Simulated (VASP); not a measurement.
MgTe: single point with PBEsol

Crystal: MgTe.

```
Mg Te
1.0
     0.00000    2.95293    2.95293
     2.95293    0.00000    2.95293
     2.95293    2.95293    0.00000
Mg Te
1 1
Direct
  0.00000 0.00000 0.00000
  0.50000 0.50000 0.50000
```

The cell comes from a database or a generator and needn't be the stable form of this composition.

- Program: VASP 6.6.1
- Task: single point
- Functional: PBEsol
- Potentials or basis: VASP PAW PBE potentials, release 64 (Mg, Te)
- Cutoff: 520 eV
- k mesh: 10 × 10 × 10
- Occupations: methfessel-paxton, width 0.02 eV
- Spin: no spin polarisation

* Pressure: 0.0 GPa
* Band gap on the k mesh: 0.44 eV, indirect (least direct gap 2.25 eV)

Levels at points of the mesh, in eV from the valence-band top:
```tsv
k point	band 1	band 2	band 3	band 4	band 5	band 6	band 7	band 8
(0.00, 0.00, 0.00)	-11.57	0.00	0.00	0.00	2.25	5.93	5.93	5.93
(0.50, 0.00, 0.00)	-10.38	-4.99	-0.54	-0.54	3.10	4.42	4.42	6.13
(0.50, 0.50, 0.00)	-10.02	-4.24	-1.89	-1.89	0.44	2.94	10.16	10.16
```

Run time: 12 s on 1 thread of AMD EPYC 9R14 (Zen 4), on a shared host, peak memory 0.16 GiB.

Caveat: the PAW data sets were made with another functional, which shifts forces and pressure a little; spin-orbit coupling is left out, which moves the levels of the heavy elements. A k mesh can miss the band edges.
